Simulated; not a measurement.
**Choice of functional: ScAg**

```xyz
2
Lattice="3.4120 0.0000 0.0000 0.0000 3.4120 0.0000 0.0000 0.0000 3.4120" Properties=species:S:1:pos:R:3 pbc="T T T"
Sc    1.7060    1.7060    1.7060
Ag    0.0000    0.0000    0.0000
```

Atom numbers follow the list: Sc1, Ag2.

The cell is COD entry 1509537, as deposited and not checked against the literature; nothing was relaxed.

One fixed cell is solved with several functionals by all-electron LAPW, scalar-relativistically. A positive pressure means that the functional wants a larger cell.

Sampling and basis: a Γ-centred 10×10×10 k mesh, Fermi–Dirac smearing of 0.05 eV, basis error target 0.5 meV/atom, no spin polarisation.

```
setting  P (GPa)  lowest level at Γ above −25 eV, from the valence-band top or, without a gap, the Fermi level (eV)
    PBE     2.02                                                                                              -6.84
    LDA    -5.60                                                                                              -6.85
 PBEsol    -2.17                                                                                              -6.87
 r²SCAN        ?                                                                                                  ?
```

Question: Fill in "lowest level at Γ above −25 eV, from the valence-band top or, without a gap, the Fermi level (eV)" for the row "r²SCAN".

Answer: -7.25.

Question: Fill in "P (GPa)" for the row "r²SCAN".

Answer: 0.37.

Timing: 4 timed runs behind this (inputs of 2 atoms) needed 13 to 29 s of wall time each, on one thread of Arm Neoverse V1 (where recorded). Some hosts were shared, so the times are rough. The program was a development build.
